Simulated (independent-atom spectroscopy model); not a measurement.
Microprobe k-ratios of BaAlBO₃F₂

Material: BaAlBO₃F₂, density 4.48 g/cm³ (from a DFT-relaxed cell). Simulated microprobe data: single-scattering Monte Carlo (8000 tracks, Dirac elastic cross sections, Joy-Luo stopping), k-ratios against notional pure-element standards, absorption on the way out, no fluorescence or Coster-Kronig feeding. H to Be give no line. Absorption of lines under 1 keV comes from tables that are poor there, so their k-ratios are uncertain by tens of per cent; lines near an edge of the matrix are ill-defined too.

Beam 10 keV at normal incidence, take-off angle 40°.

| line | mass share (%) | k-ratio | k / mass fraction | escaping fraction | mean depth (nm) |
| --- | --- | --- | --- | --- | --- |
| Ba Lα | 52.6 | 0.411 | 0.78 | 0.98 | 140 |
| Al Kα | 10.3 | 0.0811 | 0.79 | 0.68 | 200 |
| B Kα | 4.1 | 0.0205 | 0.50 | 0.20 | 230 |
| O Kα | 18.4 | 0.171 | 0.93 | 0.62 | 220 |
| F Kα | 14.6 | 0.111 | 0.76 | 0.57 | 210 |

Run: 0.57 s of CPU time on 1 thread of Intel(R) Xeon(R) Processor @ 2.60GHz (shared host), peak memory 0.87 GiB. The time includes the standards where they had not yet been cached.
